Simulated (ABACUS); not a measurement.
# Bi (R-3m) in ABACUS: further runs, part 2 of 2

ABACUS 3.10.1. Earlier steps stand in the parts before.

### 3 Equation of state, PBE, 33.67 Å³/atom (volume scaled by 0.96)

File INPUT:

```
INPUT_PARAMETERS
suffix              Bi
calculation         scf
basis_type          lcao
pseudo_dir          ./
orbital_dir         ./
symmetry            1
dft_functional      pbe
ecutwfc             100
pseudo_rcut         10
nspin               1
nbands              19
ks_solver           genelpa
smearing_method     fd
smearing_sigma      0.00367493
scf_thr             1e-07
scf_nmax            100
mixing_type         broyden
mixing_beta         0.7
cal_force           1
cal_stress          1
out_mul             1
```

File STRU:

```
ATOMIC_SPECIES
Bi 208.9804 Bi.upf

NUMERICAL_ORBITAL
Bi_confined-atom_8au_2s2p2d.orb

LATTICE_CONSTANT
1.8897261246

LATTICE_VECTORS
2.2368543514 1.2914484619 3.8847772595
-2.2368543514 1.2914484619 3.8847772595
0.0000000000 -2.5828969239 3.8847772595

ATOMIC_POSITIONS
Direct

Bi
0.0
2
0.7660000000 0.7660000000 0.7660000000 1 1 1
0.2340000000 0.2340000000 0.2340000000 1 1 1
```

File KPT:

```
K_POINTS
0
Gamma
7 7 7 0 0 0
```

Potentials or basis: PseudoDojo NC SR 0.4.1 PBE standard, DZP LCAO (the cutoffs set its grid).

Run with:

```console
OMP_NUM_THREADS=1 mpirun -np 4 abacus > log
```

It took 5.1 s on 4 MPI ranks of Intel Xeon at 2.60GHz (Ice Lake), shared host; peak memory 0.4 GiB.

Results (log left out):

```
Free energy            : -4465.1499 eV
Pressure               : 5.5 GPa
Largest force          : 0.529 eV/Å
Band gap on the k mesh : 0.31 eV, indirect (least direct gap 0.62 eV)
```

Caveat: the atomic orbitals were generated for these runs and aren't a published set; spin-orbit coupling is left out, which as a rule narrows the gap of such compounds by several tenths of an eV; an odd mesh through Γ misses points on the zone boundary, where band edges often lie; the basis of atomic orbitals isn't converged, which shifts pressures, moduli and gaps.

### 4 Equation of state, PBE, 34.37 Å³/atom (volume scaled by 0.98)

INPUT is that of step 3.

STRU, as its differences from that of step 3:

```diff
@@ -10,5 +10,5 @@
 LATTICE_VECTORS
-2.2368543514 1.2914484619 3.8847772595
--2.2368543514 1.2914484619 3.8847772595
-0.0000000000 -2.5828969239 3.8847772595
+2.2522814206 1.3003552845 3.9115696734
+-2.2522814206 1.3003552845 3.9115696734
+0.0000000000 -2.6007105690 3.9115696734
```

KPT is that of step 3.

Run with:

```console
OMP_NUM_THREADS=1 mpirun -np 4 abacus > log
```

Run time: 5.3 s. Hardware: 4 MPI ranks of Intel Xeon at 2.60GHz (Ice Lake), shared host; peak memory 0.4 GiB.

The run converged. Its results:

* Free energy: -4465.1925 eV
* Pressure: 4.2 GPa
* Largest force: 0.420 eV/Å
* Band gap on the k mesh: 0.30 eV, indirect (least direct gap 0.61 eV)

Caveat: the atomic orbitals were generated for these runs and aren't a published set; spin-orbit coupling is left out, which as a rule narrows the gap of such compounds by several tenths of an eV; an odd mesh through Γ misses points on the zone boundary, where band edges often lie; the basis of atomic orbitals isn't converged, which shifts pressures, moduli and gaps.

### 5 Equation of state, PBE, 35.07 Å³/atom

INPUT is that of step 4.

STRU, as its differences from that of step 4:

```diff
@@ -10,5 +10,5 @@
 LATTICE_VECTORS
-2.2522814206 1.3003552845 3.9115696734
--2.2522814206 1.3003552845 3.9115696734
-0.0000000000 -2.6007105690 3.9115696734
+2.2675000000 1.3091417354 3.9380000000
+-2.2675000000 1.3091417354 3.9380000000
+0.0000000000 -2.6182834708 3.9380000000
```

KPT is that of step 4.

Run with:

```console
OMP_NUM_THREADS=1 mpirun -np 4 abacus > log
```

Wall time 4.9 s (4 MPI ranks of Intel Xeon at 2.60GHz (Ice Lake), shared host); peak memory 0.4 GiB.

The run converged. Its results:

```yaml
Free_energy: -4465.2241 eV
Pressure: 3.0 GPa
Largest_force: 0.318 eV/Å
Band_gap_on_the_k_mesh: 0.29 eV, indirect (least direct gap 0.59 eV)
```

Caveat: the atomic orbitals were generated for these runs and aren't a published set; spin-orbit coupling is left out, which as a rule narrows the gap of such compounds by several tenths of an eV; an odd mesh through Γ misses points on the zone boundary, where band edges often lie; the basis of atomic orbitals isn't converged, which shifts pressures, moduli and gaps.

### 6 Equation of state, PBE, 35.77 Å³/atom (volume scaled by 1.02)

INPUT is that of step 5.

STRU, as its differences from that of step 5:

```diff
@@ -10,5 +10,5 @@
 LATTICE_VECTORS
-2.2675000000 1.3091417354 3.9380000000
--2.2675000000 1.3091417354 3.9380000000
-0.0000000000 -2.6182834708 3.9380000000
+2.2825169939 1.3178118009 3.9640802302
+-2.2825169939 1.3178118009 3.9640802302
+0.0000000000 -2.6356236018 3.9640802302
```

KPT is that of step 5.

Potentials or basis: PseudoDojo NC SR 0.4.1 PBE standard, DZP LCAO (the cutoffs set its grid).

Run with:

```console
OMP_NUM_THREADS=1 mpirun -np 4 abacus > log
```

Wall time 4.9 s (4 MPI ranks of Intel Xeon at 2.60GHz (Ice Lake), shared host); peak memory 0.4 GiB.

It converged, with:

```yaml
Free_energy: -4465.2458 eV
Pressure: 2.0 GPa
Largest_force: 0.225 eV/Å
Band_gap_on_the_k_mesh: 0.28 eV, indirect (least direct gap 0.57 eV)
```

Caveat: the atomic orbitals were generated for these runs and aren't a published set; spin-orbit coupling is left out, which as a rule narrows the gap of such compounds by several tenths of an eV; an odd mesh through Γ misses points on the zone boundary, where band edges often lie; the basis of atomic orbitals isn't converged, which shifts pressures, moduli and gaps.

### 7 Equation of state, PBE, 36.47 Å³/atom (volume scaled by 1.04)

INPUT is that of step 6.

STRU, as its differences from that of step 6:

```diff
@@ -10,5 +10,5 @@
 LATTICE_VECTORS
-2.2825169939 1.3178118009 3.9640802302
--2.2825169939 1.3178118009 3.9640802302
-0.0000000000 -2.6356236018 3.9640802302
+2.2973389482 1.3263692602 3.9898217322
+-2.2973389482 1.3263692602 3.9898217322
+0.0000000000 -2.6527385203 3.9898217322
```

KPT is that of step 6.

Run with:

```console
OMP_NUM_THREADS=1 mpirun -np 4 abacus > log
```

Wall time 5 s (4 MPI ranks of Intel Xeon at 2.60GHz (Ice Lake), shared host); peak memory 0.4 GiB.

The run converged. Its results:

```
Free energy            : -4465.2589 eV
Pressure               : 1.0 GPa
Largest force          : 0.138 eV/Å
Band gap on the k mesh : 0.27 eV, indirect (least direct gap 0.56 eV)
```

Caveat: the atomic orbitals were generated for these runs and aren't a published set; spin-orbit coupling is left out, which as a rule narrows the gap of such compounds by several tenths of an eV; an odd mesh through Γ misses points on the zone boundary, where band edges often lie; the basis of atomic orbitals isn't converged, which shifts pressures, moduli and gaps.

### 8 Equation of state, PBE, 37.17 Å³/atom (volume scaled by 1.06)

INPUT is that of step 7.

STRU, as its differences from that of step 7:

```diff
@@ -10,5 +10,5 @@
 LATTICE_VECTORS
-2.2973389482 1.3263692602 3.9898217322
--2.2973389482 1.3263692602 3.9898217322
-0.0000000000 -2.6527385203 3.9898217322
+2.3119720748 1.3348176998 4.0152352947
+-2.3119720748 1.3348176998 4.0152352947
+0.0000000000 -2.6696353996 4.0152352947
```

KPT is that of step 7.

Run with:

```console
OMP_NUM_THREADS=1 mpirun -np 4 abacus > log
```

It took 4.7 s on 4 MPI ranks of Intel Xeon at 2.60GHz (Ice Lake), shared host; peak memory 0.4 GiB.

It converged, with:

* Free energy: -4465.2640 eV
* Pressure: 0.2 GPa
* Largest force: 0.057 eV/Å
* Band gap on the k mesh: 0.26 eV, indirect (least direct gap 0.54 eV)

Caveat: the atomic orbitals were generated for these runs and aren't a published set; spin-orbit coupling is left out, which as a rule narrows the gap of such compounds by several tenths of an eV; an odd mesh through Γ misses points on the zone boundary, where band edges often lie; the basis of atomic orbitals isn't converged, which shifts pressures, moduli and gaps.

### 9 Equation of state, PBE

Potentials or basis: PseudoDojo NC SR 0.4.1 PBE standard, DZP LCAO (the cutoffs set its grid).

No new run: the results of the series are fitted here.

Results:

| Quantity | Value |
| --- | --- |
| Equilibrium volume | 37.32 Å³/atom (rough: see the caveat) |
| Bulk modulus at fixed shape and positions | 42 GPa (rough) |

Energy against volume, from the lowest point:
```tsv
volume (Å³/atom)	energy (meV/atom)
32.965	84.42
33.667	57.06
34.368	35.75
35.070	19.96
35.771	9.10
36.472	2.56
37.174	0.00
```

Caveat: the atomic orbitals were generated for these runs and aren't a published set; the minimum lies near or beyond the end of the volumes run; the cell was scaled at fixed shape and fractional positions, which overstates the stiffness of a crystal with free parameters, most of all of layers and chains; spin-orbit coupling is left out, which moves the levels of the heavy elements; the basis of atomic orbitals isn't converged, which shifts pressures, moduli and gaps.
